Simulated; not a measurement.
CsPbCl3: equation of state with PBE

CsPbCl3:

```
Pb Cs Cl
1.0
     5.60500    0.00000    0.00000
     0.00000    5.60500    0.00000
     0.00000    0.00000    5.60500
Pb Cs Cl
1 1 3
Direct
  0.50000 0.50000 0.50000
  0.00000 0.00000 0.00000
  0.50000 0.00000 0.50000
  0.00000 0.50000 0.50000
  0.50000 0.50000 0.00000
```

- Program: an electronic-structure code
- Task: equation of state
- Functional: PBE
- Potentials or basis: built-in PAW
- Cutoff: 420 eV
- Density cutoff: 1680 eV
- k mesh: 5 × 5 × 5
- Occupations: fermi-dirac, width 0.05 eV
- Spin: no spin polarisation

```
Equilibrium volume : 37.69 Å³/atom (rough: see the caveat)
Bulk modulus       : 22 GPa (rough)
```

Energy against volume, from the lowest point:
```csv
volume (Å³/atom),energy (meV/atom)
33.104,48.17
33.809,33.11
34.513,21.27
35.217,12.32
35.922,5.95
36.626,1.93
37.330,0.00
```

All runs of the series together: 16 s on 2 threads of Arm Neoverse V1, on a shared host.

Caveat: the minimum lies near or beyond the end of the volumes run. The run has no spin-orbit coupling, so splittings on Cs, Pb are missing.
